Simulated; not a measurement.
**Does relaxation matter for the field gradients of TlF with an F vacancy?**

Start: a supercell of TlF (space group P4/nmm) built from a structure deposited in the COD, with all atoms left at the host's positions.

```
Tl F
1.0
     0.00000    7.56566   12.24624
     7.56566    0.00000   12.24624
     7.56566    7.56566    0.00000
Tl F
32 31
Direct
  0.93847 0.18848 0.06153
  0.43848 0.18848 0.06153
  0.93847 0.68847 0.06153
  0.93847 0.18848 0.56153
  0.18848 0.43848 0.31152
  0.43848 0.68847 0.06153
  0.43848 0.18848 0.56153
  0.68847 0.43848 0.31152
  0.93847 0.68847 0.56153
  0.18848 0.93847 0.31152
  0.18848 0.43848 0.81153
  0.43848 0.68847 0.56153
  0.68847 0.93847 0.31152
  0.68847 0.43848 0.81153
  0.18848 0.93847 0.81153
  0.68847 0.93847 0.81153
  0.31152 0.06153 0.93847
  0.81153 0.06153 0.93847
  0.31152 0.56153 0.93847
  0.31152 0.06153 0.43848
  0.56153 0.31152 0.18848
  0.81153 0.56153 0.93847
  0.81153 0.06153 0.43848
  0.06153 0.31152 0.18848
  0.31152 0.56153 0.43848
  0.56153 0.81153 0.18848
  0.56153 0.31152 0.68847
  0.81153 0.56153 0.43848
  0.06153 0.81153 0.18848
  0.06153 0.31152 0.68847
  0.56153 0.81153 0.68847
  0.06153 0.81153 0.68847
  0.58935 0.33935 0.91065
  0.08935 0.83935 0.91065
  0.08935 0.33935 0.41065
  0.33935 0.58935 0.16065
  0.58935 0.83935 0.91065
  0.58935 0.33935 0.41065
  0.83935 0.58935 0.16065
  0.08935 0.83935 0.41065
  0.33935 0.08935 0.16065
  0.33935 0.58935 0.66065
  0.58935 0.83935 0.41065
  0.83935 0.08935 0.16065
  0.83935 0.58935 0.66065
  0.33935 0.08935 0.66065
  0.83935 0.08935 0.66065
  0.16065 0.91065 0.08935
  0.66065 0.91065 0.08935
  0.16065 0.41065 0.08935
  0.16065 0.91065 0.58935
  0.41065 0.16065 0.33935
  0.66065 0.41065 0.08935
  0.66065 0.91065 0.58935
  0.91065 0.16065 0.33935
  0.16065 0.41065 0.58935
  0.41065 0.66065 0.33935
  0.41065 0.16065 0.83935
  0.66065 0.41065 0.58935
  0.91065 0.66065 0.33935
  0.91065 0.16065 0.83935
  0.41065 0.66065 0.83935
  0.91065 0.66065 0.83935
```

Atom numbers follow the list; atoms alike are taken as one site, whose name carries the number of the first.

Level of theory: DFT, PBE, plane waves and PAW, scalar-relativistic, 420 eV cutoff, Γ-centred 2×2×2 k-points, Fermi–Dirac smearing 0.01 eV, cell charge +1.

The largest force at the start is 0.36 eV/Å. Relaxing the ions at fixed cell moves them by 0.316 Å at most (atom 11, Tl) and 0.073 Å rms.

| site | atom | moved (Å) | first shell before | first shell after | V_zz before (10²¹ V/m²) | η before |
| --- | --- | --- | --- | --- | --- | --- |
| Tl5 | 5 | 0.016 | 5 F at 2.43–2.76 Å | 5 F at 2.54–2.88 Å | -13.72 | 0.20 |
| Tl11 | 11 | 0.316 | 4 F at 2.76 Å | 5 F at 2.73–3.26 Å | 15.19 | 0.00 |
| Tl12 | 12 | 0.057 | 5 F at 2.43–2.76 Å | 5 F at 2.49–2.75 Å | -14.58 | 0.00 |
| Tl17 | 17 | 0.107 | 4 F at 2.43–2.76 Å | 4 F at 2.46–2.74 Å | -17.73 | 0.74 |
| Tl19 | 19 | 0.033 | 5 F at 2.43–2.76 Å | 5 F at 2.46–2.77 Å | -14.95 | 0.04 |
| F35 | 35 | 0.092 | 5 Tl at 2.43–2.76 Å | 5 Tl at 2.54–2.80 Å | -1.58 | 0.80 |
| F39 | 39 | 0.068 | 5 Tl at 2.43–2.76 Å | 5 Tl at 2.50–2.76 Å | 0.58 | 0.18 |
| F43 | 43 | 0.026 | 5 Tl at 2.43–2.76 Å | 5 Tl at 2.49–2.71 Å | 0.66 | 0.00 |
| F48 | 48 | 0.071 | 5 Tl at 2.43–2.76 Å | 5 Tl at 2.48–2.75 Å | 0.92 | 0.41 |
| F49 | 49 | 0.024 | 5 Tl at 2.43–2.76 Å | 5 Tl at 2.48–2.78 Å | 0.92 | 0.29 |
| F50 | 50 | 0.128 | 5 Tl at 2.43–2.76 Å | 5 Tl at 2.46–2.88 Å | -1.30 | 0.71 |
| F51 | 51 | 0.024 | 5 Tl at 2.43–2.76 Å | 5 Tl at 2.46–2.75 Å | 1.06 | 0.09 |

(1) What are V_zz and η after the relaxation?

Results:

(1) 

```json
{"site": "Tl5", "atom": "5", "V_zz after": "8.39", "η after": "0.92", "change of V_zz": "–"}
{"site": "Tl11", "atom": "11", "V_zz after": "8.55", "η after": "0.00", "change of V_zz": "-6.64"}
{"site": "Tl12", "atom": "12", "V_zz after": "-9.32", "η after": "0.00", "change of V_zz": "+5.26"}
{"site": "Tl17", "atom": "17", "V_zz after": "-12.99", "η after": "0.68", "change of V_zz": "+4.74"}
{"site": "Tl19", "atom": "19", "V_zz after": "-12.21", "η after": "0.02", "change of V_zz": "+2.74"}
{"site": "F35", "atom": "35", "V_zz after": "2.17", "η after": "0.59", "change of V_zz": "–"}
{"site": "F39", "atom": "39", "V_zz after": "-0.40", "η after": "0.51", "change of V_zz": "–"}
{"site": "F43", "atom": "43", "V_zz after": "0.28", "η after": "0.00", "change of V_zz": "-0.38"}
{"site": "F48", "atom": "48", "V_zz after": "0.66", "η after": "0.22", "change of V_zz": "-0.26"}
{"site": "F49", "atom": "49", "V_zz after": "0.56", "η after": "0.01", "change of V_zz": "-0.36"}
{"site": "F50", "atom": "50", "V_zz after": "1.29", "η after": "0.65", "change of V_zz": "–"}
{"site": "F51", "atom": "51", "V_zz after": "0.90", "η after": "0.25", "change of V_zz": "-0.16"}
```

The largest change of V_zz along a kept axis is on Tl11, from 15.19 to 8.55. In per cent, |V_zz| changes by -44 to -18 on Tl, -58 to -15 on F (all sites that start above 0.5, bar those whose gradient vanishes or changes sign or whose main axis turns by over 40°). Where |V_zz| stays above 0.1 and the axes keep their order, η moves most on F49, from 0.29 to 0.01. On F51 V_xx and V_yy change places (or their axes turn by over 50°), so the two values of η hide a larger change. On Tl5, F35, F50, F39 the largest principal value lies along another axis in the second run, so the two V_zz can't be compared directly. The table leaves out 11 of the 23 sites, with |V_zz| up to 16.00; their tensors move by 4.39 at most along any direction. The statements above cover all sites. The host's own positions weren't relaxed first, so part of the change far from the defect can be the host's relaxation.

The defect repeats with the cell of 63 atoms, so it feels its images: sites between two images don't show the values beside a lone defect, and zeros or small values of η there can come from the images' arrangement. F and Tl carry a gradient in the pure host already, so the values there aren't the defect's effect alone. A uniform background compensates the cell's charge. Spin–orbit coupling is left out, which by the program's warning shifts gradients at and beside heavy atoms such as Tl by some per cent, and by up to a factor of two.
Before: The neighbours have not yet relaxed around the defect (largest force 0.36 eV/Å), so a real crystal will differ.

Run times: of two timed runs behind this (inputs of 63 atoms), the shorter took 1.7 min of wall time and the longer 5.6 min, on 4 threads of Arm Neoverse V1. Launch command: `dft run input.yaml --threads 4 --pin off --max-ram 8192MiB --backend cpu --events-out ev --progress --plain --runs-dir out`. The machines were shared, and the program was a development build.
